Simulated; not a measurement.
Crystal: Sr2CuO3.

```
Sr Cu O
1.0
    -1.74250    1.95600    6.34400
     1.74250   -1.95600    6.34400
     1.74250    1.95600   -6.34400
Sr Cu O
2 1 3
Direct
  0.85240 0.35240 0.50000
  0.14760 0.64760 0.50000
  0.50000 0.00000 0.50000
  0.00000 0.00000 0.00000
  0.65400 0.15400 0.50000
  0.34600 0.84600 0.50000
```

- Program: an electronic-structure code
- Task: relaxation of cell and atoms
- Functional: RPBE
- Potentials or basis: built-in PAW
- Cutoff: 420 eV (not typed: the program's choice for these potentials)
- k mesh: 10 × 10 × 10
- Occupations: fermi-dirac, width 0.05 eV
- Spin: no spin polarisation

At the start: volume 14.41 Å³/atom.

Task: How do energy, volume and symmetry change on relaxing?

Result: It ends after 11 steps and the volume is 15.44 Å³/atom (+7.1 %); space group Immm (No. 71, to 0.05 Å).

The path:
```csv
step,energy change (eV),largest force (eV/Å),volume (Å³)
1,0.0000,0.2790,86.49
2,-0.0784,0.2301,93.28
3,-0.1059,0.1287,92.49
4,-0.1096,0.0333,92.15
5,-0.1102,0.0134,92.28
6,-0.1103,0.0011,92.25
7,-0.1301,0.0015,92.25
8,-0.1298,0.0024,92.60
9,-0.1307,0.0024,92.60
10,-0.1306,0.0008,92.65
11,-0.1307,0.0008,92.65
```

Final structure:
```
Sr Cu O
1.0
    -1.79739    2.01247    6.40330
     1.79739   -2.01247    6.40330
     1.79739    2.01247   -6.40330
Sr Cu O
2 1 3
Direct
  0.85355 0.35355 0.50000
  0.14645 0.64645 0.50000
  0.50000 0.00000 0.50000
  0.00000 0.00000 0.00000
  0.65463 0.15463 0.50000
  0.34537 0.84537 0.50000
```

Caveat: the plane-wave basis is chosen anew once the cell has moved, so the energies of steps on either side of that aren't comparable; the pressure holds a Pulay correction of +0.4 GPa for the finite cutoff; an odd number of electrons without spin polarisation forces a metal; a magnetic or distorted state may lie lower; the run has no spin polarisation; the PAW data sets come from PBE, with cores solved anew for the run's functional, which leaves a small shift of forces and pressure.

The RPBE cell relaxation behind this (6 atoms in its input) needed 2.8 min (wall time) on 2 threads of Intel Xeon Platinum 8259CL (Skylake/Cascade Lake), with a peak memory of 0.74 GiB. Launch command: `dft run input.yaml --threads 2 --pin off --max-ram 5632MiB --backend cpu --events-out ev --progress --plain --runs-dir out`. The host was shared, and the program was a development build.
